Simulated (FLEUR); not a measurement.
## InRh: equation of state with r2SCAN

Crystal: InRh.

```
In Rh
1.0
     3.19600    0.00000    0.00000
     0.00000    3.19600    0.00000
     0.00000    0.00000    3.19600
In Rh
1 1
Direct
  0.50000 0.50000 0.50000
  0.00000 0.00000 0.00000
```

```yaml
Program: FLEUR MaX-R8.1 (later development tree)
Task: equation of state
Functional: r2SCAN
Potentials_or_basis: all-electron
Basis: FLAPW
Kmax: 4.39 1/bohr
k_mesh: 8 × 8 × 8
Occupations: fermi-dirac, width 0.05 eV
Spin: no spin polarisation
```

- Equilibrium volume: 16.46 Å³/atom
- Bulk modulus: 171 GPa

Energy against volume, from the lowest point:
| volume (Å³/atom) | energy (meV/atom) |
| --- | --- |
| 15.343 | 45.84 |
| 15.670 | 21.55 |
| 16.323 | 0.00 |
| 16.976 | 7.46 |
| 17.302 | 20.22 |

Caveat: the meta-GGA is that of a development version, with a GGA for the radial functions and cores and without core tails. Zero-point motion and thermal expansion aren't in these numbers.
